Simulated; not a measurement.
ZrS:

```
Zr S
1.0
     0.00000    2.62500    2.62500
     2.62500    0.00000    2.62500
     2.62500    2.62500    0.00000
Zr S
1 1
Cartesian
  0.0000 0.0000 0.0000
  2.6250 2.6250 2.6250
```

* Program: an electronic-structure code
* Task: single point
* Functional: PBE
* Potentials or basis: all-electron LAPW, scalar-relativistic
* Cutoff: 212 eV (chosen from the basis error)
* Basis error allowed: 0.001 eV/atom
* k mesh: 9 × 9 × 9
* Occupations: fermi-dirac, width 0.05 eV
* Spin: no spin polarisation

On this cell: pressure -1.6 GPa; largest force zero by symmetry; band gap on the k mesh none (metal or under the smearing width).

The same run follows on a disturbed copy (atoms moved at random, drawn with an rms of 0.05 Å):

```
Zr S
1.0
     0.00000    2.62500    2.62500
     2.62500    0.00000    2.62500
     2.62500    2.62500    0.00000
Zr S
1 1
Direct
  0.00583 0.01484 0.98519
  0.50220 0.49260 0.49429
```

Question: What does the disturbed cell give?

Answer: The energy (extrapolated to zero smearing) moves by +6.8 meV/atom; pressure -1.3 GPa; largest force 0.363 eV/Å; band gap on the k mesh none (metal or under the smearing width).

Forces in eV/Å, atoms in the order of the input:
```
Zr  -0.155  0.063 -0.322
S    0.155 -0.063  0.322
```

Stress tensor (GPa, compression positive):
```
-1.47  0.03 -0.13
 0.03 -1.69  0.05
-0.13  0.05 -0.66
```

Run times: of two timed runs behind this (PBE single point; inputs of 2 atoms), the shorter needed 7 s of wall time and the longer 71 s, on one thread of Intel Xeon Platinum 8375C (Ice Lake). Launch command: `dft run input.yaml --threads 1 --pin off --max-ram 2560MiB --backend cpu --events-out ev --progress --plain --runs-dir out`. The hosts were shared with other jobs. The program was a development build.
